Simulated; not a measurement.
## Forms of BaMgF4: one energy to predict

Computed with DFT PBE, scalar-relativistic, plane waves, PAW. All cells share a 420 eV cutoff and Γ-centred k meshes spaced at most about 0.3 Å⁻¹ (2π included). No spin polarisation.

Temperature and zero-point effects are left out. Rows are sorted by volume; energies count from the lowest form computed. Coordination counts F atoms around Ba and Mg (those within 1.25 times the shortest such distance or 1.15 times the sum of covalent radii; a plus sign parts nearer from farther groups). The table shows 5 of 6 forms computed.

| row | form | source | atoms | coordination | V (Å³/atom) | gap on mesh (eV) | ΔE (meV/atom) |
| --- | --- | --- | --- | --- | --- | --- | --- |
| 1 | Cmc2_1 | COD | 12 | Ba 9, Mg 6 | 15.2 | 6.85 | 0 |
| 2 | P4/mmm | invented | 6 | Ba 8, Mg 6 | 15.7 | 3.21 | 259 |
| 3 | Cmmm | invented | 6 | Ba 6, Mg 2+4 | 17.4 | 5.78 | 158 |
| 4 | Cm | invented | 6 | Ba 8, Mg 5 | 18.2 | 6.14 | ? |
| 5 | zircon type, I4_1/amd | invented | 12 | Ba 8, Mg 4 | 19.5 | 6.41 | 65 |

The cell of row 4:

Space group Cm (No. 8). a = 9.483 Å, b = 4.044 Å, c = 6.292 Å, α = 90.00°, β = 115.09°, γ = 90.00°
```json
{"atom": "Ba", "site": "2a", "symmetry": "m", "x": "0.8011", "y": "0.0000", "z": "0.4160"}
{"atom": "Mg", "site": "2a", "symmetry": "m", "x": "0.7580", "y": "0.5000", "z": "0.8264"}
{"atom": "F", "site": "2a", "symmetry": "m", "x": "0.7680", "y": "0.0000", "z": "0.8303"}
{"atom": "F", "site": "2a", "symmetry": "m", "x": "0.9203", "y": "0.5000", "z": "0.7138"}
{"atom": "F", "site": "2a", "symmetry": "m", "x": "0.7731", "y": "0.5000", "z": "0.1403"}
{"atom": "F", "site": "2a", "symmetry": "m", "x": "0.6006", "y": "0.5000", "z": "0.4981"}
```

Question: How far above the lowest form does the open row lie?

Answer: 104 meV/atom, which puts it above row 5 and below row 3. Counting F atoms around Ba and Mg, row 4 has Ba 8, Mg 5 and the lowest form (row 1) has Ba 9, Mg 6.

The lowest form is a structure that the Crystallography Open Database (COD) lists.

Kohn–Sham gaps at this level usually fall short of measured ones. Cells relaxed within their symmetry can be saddle points. Some structure types and database cells were kept out of the candidates from the start, so a known form may be missing.
